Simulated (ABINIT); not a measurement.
Set up this calculation in ABINIT 10.8.3 (patched build), as the native input.

* Task: band structure
* Functional: PBE
* Potentials or basis: unnamed-code PAW PBE default generated set, frozen core
* Cutoff: 435 eV
* k mesh: 8 × 8 × 8
* Occupations: fermi-dirac, width 0.05 eV
* Spin: no spin polarisation
* Fine-grid cutoff: 870.764 eV

BaO:

```
CELL_PARAMETERS angstrom
0.00000 2.75000 2.75000
2.75000 0.00000 2.75000
2.75000 2.75000 0.00000
ATOMIC_POSITIONS crystal
Ba 0.00000 0.00000 0.00000
O 0.50000 0.50000 0.50000
```

These files were run (other wordings do the same):

run.abi

```
ndtset 2

pp_dirpath "./"
pseudos "Ba.GGA_PBE-dft.xml, O.GGA_PBE-dft.xml"

acell 3.8890872965 3.8890872965 3.8890872965 Angstrom
rprim
     0.0000000000     0.7071067812     0.7071067812
     0.7071067812     0.0000000000     0.7071067812
     0.7071067812     0.7071067812     0.0000000000
ntypat 2
znucl 56 8
natom 2
typat 1 2
xcart
     0.0000000000     0.0000000000     0.0000000000
     2.7500000000     2.7500000000     2.7500000000 Angstrom

ecut 16.0
pawecutdg 32.0
pawxcdev 0

ixc 11

occopt 3
tsmear 0.05 eV

nstep 100

iomode 3
prtwf 0
prteig 0
prtebands 0
prtden1 1

kptopt1 1
ngkpt1 8 8 8
nshiftk1 1
shiftk1 0.0 0.0 0.0
nband1 12
tolvrs1 1.0e-9

iscf2 -2
getden2 1
nband2 18
nbdbuf2 4
tolwfr2 1.0e-11
kptopt2 -9
ndivsm2 8
prteig2 1
kptbounds2
     0.0000000000     0.0000000000     0.0000000000
     0.5000000000     0.0000000000     0.5000000000
     0.5000000000     0.2500000000     0.7500000000
     0.3750000000     0.3750000000     0.7500000000
     0.0000000000     0.0000000000     0.0000000000
     0.5000000000     0.5000000000     0.5000000000
     0.6250000000     0.2500000000     0.6250000000
     0.5000000000     0.2500000000     0.7500000000
     0.5000000000     0.5000000000     0.5000000000
     0.3750000000     0.3750000000     0.7500000000
```

Potentials or basis: unnamed-code PAW PBE default generated set, frozen core.

The run is started by

```bash
$ abinit run.abi > log 2>&1
```

Results of the run:

```json
{
 "Pressure": "2.9 GPa",
 "Band gap on the k mesh": "1.97 eV, direct",
 "Band gap along the path": "1.97 eV, direct",
 "Valence electrons inside the program's atomic spheres": "Ba 7.44; O 5.59"
}
```

Caveat: spin-orbit coupling is left out, which moves the levels of the heavy elements.

Wall time 110 s on 1 thread of Arm Neoverse V2, with other jobs on the host, peak memory 0.24 GiB.
